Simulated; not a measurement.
## From band curvature to drive current

Plane-wave DFT, PBE, scalar-relativistic PAW potentials, cutoff 420 eV, no spin-orbit coupling; no spin polarisation. Relaxed crystals whose conduction band edge is a single valley at Γ; masses by central differences along the Cartesian axes of the standard setting. A star marks a structure that wasn't matched here to a measured phase, so it may never have been made and needn't be stable; unstarred phases aren't always the most stable ones.

| crystal | gap (eV) | gap kind | m_x | m_y | m_z (mₑ) |
| --- | --- | --- | --- | --- | --- |
| SnO₂ (I4_1/amd)* | 1.32 | indirect | 0.215 | 0.215 | 0.193 |
| InP (F-43m) | 0.44 | direct | 0.039 | 0.039 | 0.039 |
| Cs₂O (R-3m) | 0.54 | indirect | 0.367 | 0.367 | 0.454 |
| Ga₂Se₃ (Cc) | 1.04 | direct | 0.16 | 0.162 | 0.124 |

Question: Take a film 5 nm thick, normal along z, current along x, at 300 K. Work out the injection velocity, the density-of-states capacitance and the confinement shift.

Answer: For a non-degenerate gas v_T = √(2k_BT/πm_x) = 5.38×10⁶ cm/s ÷ √(m_x/mₑ); one valley with both spins has C_Q = e²√(m_x m_y)/πħ² = 66.9 μF/cm² × √(m_x m_y)/mₑ; hard walls lift the first subband by ħ²π²/(2m_z t²) = 376 meV nm² ÷ (t² m_z/mₑ).
```tsv
crystal	v_T (10⁷ cm/s)	C_Q (μF/cm²)	shift (meV)
SnO₂ (I4_1/amd)*	1.16	14.4	78
InP (F-43m)	2.72	2.6	386
Cs₂O (R-3m)	0.89	24.6	33
Ga₂Se₃ (Cc)	1.34	10.8	121
```

Question: With a gate oxide of 1 nm equivalent thickness (3.45 μF/cm²), which gives the most current per gate overdrive in the ballistic limit?

Answer: The gate capacitance is the series value C_G = 1/(1/C_ox + 1/C_Q), and the current goes as C_G v_T: InP (F-43m) 1.00, Ga₂Se₃ (Cc) 0.87, SnO₂ (I4_1/amd)* 0.80, Cs₂O (R-3m) 0.66 (relative). For an isotropic mass C_G v_T peaks where C_Q = C_ox, at about 0.05 mₑ. The lightest mass wins here, since its C_Q of 2.6 μF/cm² costs less than its speed gains. C_Q is the degenerate value and v_T the non-degenerate one; at high drain bias only forward-going states fill, which halves C_Q, while degeneracy raises the velocity, so values within about 10 % of each other aren't ranked. Scattering and the charge centroid are left out, and so are side valleys, which confinement lifts less and can make the lowest. Compounds of alkali metals are ruled out in practice, since their ions drift in the gate field. Where the shift is over a third of the gap (InP (F-43m)) the band isn't parabolic that far up, so the true shift is smaller and the mass larger. Semilocal functionals give gaps too small and so, as a rule, masses too light.

Cost: about 20 core-minutes for the runs cited, on Arm Neoverse V1, Intel Xeon Platinum 8488C (Sapphire Rapids) (shared hosts).